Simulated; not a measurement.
## ZnSnP2: what symmetry allows forces and stress to be

```
Zn Sn P
1.0
     3.89444   -0.04228    0.00000
    -0.04228    3.89444    0.00000
     0.00000    0.00000    5.30074
Zn Sn P
1 1 2
Direct
  0.00000 0.00000 0.00000
  0.50000 0.50000 0.50000
  0.00000 0.50000 0.23461
  0.50000 0.00000 0.76539
```

The calculation used DFT PBEsol, scalar-relativistic, plane waves, PAW.

Cutoff 420 eV; k points 10×10×6 on the computed 4-atom cell (Γ-centred); Gaussian smearing, width 0.05 eV; no spin polarisation.

This distorted cell has space group C222, with 4 operations.

Without a calculation: in which directions can each atom feel a force?

A force must be left unchanged by every operation that keeps its atom in place, so it lies in the space that those operations leave fixed. Atoms that the group maps onto each other feel forces of one size.
| atom | site symmetry | operations at the site | equivalent to atom | allowed force (Cartesian) |
| --- | --- | --- | --- | --- |
| Zn1 | 222 | 4 | 1 | none |
| Sn2 | 222 | 4 | 2 | none |
| P3 | ..2 | 2 | 3 | along (0.00, 0.00, 1.00) |
| P4 | ..2 | 2 | 3 | along (0.00, 0.00, 1.00) |

That leaves 1 independent force component of 12. A relaxation in this cell that keeps the symmetry moves the atoms in these directions alone.

And the stress tensor?

It must be invariant under the point group, which leaves 3 independent components: yz, xz vanish; xx = yy.

Do the computed values obey this?

Yes. Forces (eV/Å):
```
Zn1  0.000  0.000  0.000
Sn2  0.000  0.000  0.000
P3   0.000  0.000 -1.212
P4   0.000  0.000  1.212
```

Stress (GPa, compression positive, xx yy zz yz xz xy): 9.57 9.57 12.16 0.00 0.00 0.63. The program imposes the same operations on density, forces and stress, so this confirms the analysis and is no independent test of the calculation.

Cost: the PBEsol single point behind this (4 atoms in its input) took 16 s on one thread (processor not recorded). The program was a development build.
